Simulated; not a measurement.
Relaxed bulk HfS$_{2}$:

```cif
data_structure
_symmetry_space_group_name_H-M 'P 1'
_symmetry_Int_Tables_number 1
_cell_length_a 3.5923
_cell_length_b 3.5923
_cell_length_c 5.9463
_cell_angle_alpha 90.000
_cell_angle_beta 90.000
_cell_angle_gamma 120.000
_cell_volume 66.45
loop_
_atom_site_label
_atom_site_type_symbol
_atom_site_fract_x
_atom_site_fract_y
_atom_site_fract_z
_atom_site_occupancy
Hf1 Hf 0.00000 0.00000 0.00000 1
S1 S 0.66667 0.33333 0.75620 1
S2 S 0.33333 0.66667 0.24380 1
```

Miller indices refer to the conventional cell of P-3m1 (No. 164), a = 3.592 Å, b = 3.592 Å, c = 5.946 Å, α = 90.00°, β = 90.00°, γ = 120.00°. The bulk's gap is 0.93 eV.

The (100) slab of 12 planes, 11.4 Å thick with 15 Å of vacuum as cut; outer planes S (top) and S (bottom).

The calculation used an electronic-structure code, DFT PBEsol, scalar-relativistic, plane waves, PAW. Cutoff 420 eV; k points 7×5×1 on the computed 12-atom cell (Γ-centred); Gaussian smearing, width 0.05 eV; no spin polarisation. The cell repeats along c with a dipole correction in the vacuum.

Results for the relaxed slab:

* Surface energy (mean of both faces): 0.70 J/m²
* Gap of the slab on the mesh: 1.14 eV
* Bulk valence band top under the vacuum level: 6.58 eV
* Bulk conduction band bottom under the vacuum level: 5.65 eV

Relaxation lowers the energy by 0.295 J/m² a face; the largest move is 0.353 Å.

```tsv
plane (bottom to top)	atoms	spacing to next, bulk (Å)	relaxed (Å)	change (%)
1	S	1.037	1.328	+28.1
2	Hf	1.037	0.923	-11.0
3	S	1.037	1.142	+10.2
4	S	1.037	0.964	-7.1
5	Hf	1.037	1.057	+1.9
6	S	1.037	1.011	-2.5
7	S	1.037	1.057	+1.9
8	Hf	1.037	0.964	-7.1
9	S	1.037	1.142	+10.2
10	S	1.037	0.923	-11.0
11	Hf	1.037	1.328	+28.1
12	S
```

Spin-orbit coupling is left out, which matters for the bands of heavy elements. An odd mesh misses points on the zone edge, so a gap read on it can be too wide.

Wall time of the runs, where recorded: PBEsol single point (12 atoms), 44 s on one thread of Intel Xeon 6975P-C (Granite Rapids); PBEsol cell relaxation (3 atoms), 65 s on one thread of Arm Neoverse V2; PBEsol relaxation (12 atoms), 4.3 min on one thread of Intel Xeon 6975P-C (Granite Rapids). Launch command of the longest: `dft run input.yaml --threads 1 --pin off --max-ram 2560MiB --backend cpu --events-out ev --progress --plain --runs-dir out`. The times give a sense of scale, and aren't a controlled comparison. The hosts were shared with other jobs. The program was a development build.
